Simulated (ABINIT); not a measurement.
A calculation with ABINIT 10.8.3 (patched build) of Mo2N (native input, structure from a POSCAR):

run.abi

```
# Pseudopotentials
pp_dirpath "./"
pseudos "Mo.GGA_PBE-JTH.xml, N.GGA_PBE-JTH.xml"

# Structure
structure "poscar:POSCAR"
natom 6

# Plane-wave basis
ecut 707.496042 eV
pawecutdg 48.0
pawxcdev 0

# k points
kptopt 1
ngkpt 9 9 9
nshiftk 1
shiftk 0.0 0.0 0.0

# Exchange and correlation
ixc 11

# Bands and occupations
nband 40
occopt 3
tsmear 0.05 eV

# SCF cycle
nstep 100
tolvrs 1.0e-9

# Output
iomode 3
prtwf 0
prtden 0
prteig 0
prtebands 0
```

File POSCAR:

```
Mo2N
1.0
   -2.1000000000      2.1000000000      4.0000000000
    2.1000000000     -2.1000000000      4.0000000000
    2.1000000000      2.1000000000     -4.0000000000
Mo N
4 2
Direct
    0.7420000000      0.7420000000      0.0000000000  Mo
    0.4920000000      0.9920000000      0.5000000000  Mo
    0.0080000000      0.5080000000      0.5000000000  Mo
    0.2580000000      0.2580000000      0.0000000000  Mo
    0.7500000000      0.2500000000      0.5000000000  N
    0.0000000000      0.0000000000      0.0000000000  N
```

Potentials or basis: JTH PAW PBE v2.0.

Launch:

```bash
$ mpirun --bind-to none -np 4 abinit run.abi > log 2>&1
```

Problem. Write the same calculation in another form: ASE script, Cartesian positions.

Solution. As run:

File run.py:

```python
import json, os
import numpy as np
from ase.units import GPa
from ase.calculators.abinit import Abinit, AbinitProfile
from ase.io import read

atoms = read('Mo2N.xyz')

profile = AbinitProfile(command='mpirun --bind-to none -np 4 abinit', pp_paths=[os.path.abspath('pseudos')])
params = dict(
    pps='pawxml', xc='PBE',
    ecut=707.496,
    pawecutdg=1306.1465,
    pawxcdev=0,
    kptopt=1,
    ngkpt=[9, 9, 9],
    nshiftk=1,
    shiftk=[0.0, 0.0, 0.0],
    ixc=11,
    nband=40,
    occopt=3,
    tsmear=0.05,
    nstep=100,
    tolvrs=1e-09,
    prtwf=0,
    prtden=0,
)

atoms.calc = Abinit(profile=profile, directory='run', **params)
energy = atoms.get_potential_energy()
forces = atoms.get_forces()
stress = atoms.get_stress()
print(f'energy {energy:.6f} eV')
print('forces (eV/A)')
print(np.round(forces, 5))
print('stress (GPa, Voigt, tension positive)', np.round(stress / GPa, 4))
json.dump(dict(energy=energy, forces=forces.tolist(), stress=stress.tolist(), cell=atoms.cell.tolist(), frac=atoms.get_scaled_positions(wrap=False).tolist()), open('results.json', 'w'))
```

Mo2N.xyz

```xyz
6
Lattice="-2.1000000000 2.1000000000 4.0000000000 2.1000000000 -2.1000000000 4.0000000000 2.1000000000 2.1000000000 -4.0000000000" Properties=species:S:1:pos:R:3 pbc="T T T"
Mo     0.0000000000      0.0000000000      5.9360000000
Mo     2.1000000000      0.0000000000      3.9360000000
Mo     2.1000000000      0.0000000000      0.0640000000
Mo     0.0000000000      0.0000000000      2.0640000000
N      0.0000000000      2.1000000000      2.0000000000
N      0.0000000000      0.0000000000      0.0000000000
```

Potentials or basis: JTH PAW PBE v2.0.

Run with:

```bash
$ python run.py
```

Both were run:

|  | native input, structure from a POSCAR | ASE script, Cartesian positions |
| --- | --- | --- |
| Pressure | 10.7 GPa | 10.7 GPa |
| Largest force | 0.387 eV/Å | 0.387 eV/Å |
| Band gap on the k mesh | none (metal or under the smearing width) | none (metal or under the smearing width) |
| Valence electrons inside the program's atomic spheres | Mo 11.34; N 2.60 | Mo 11.34; N 2.60 |

Keys that steer only the numerical path or the files written may differ.

Cost: of two timed runs behind this (PBE single point; inputs of 6 atoms), the shorter took 2.4 min of wall time and the longer 2.5 min, on 4 MPI ranks of Arm Neoverse V2. The hosts were shared with other jobs.
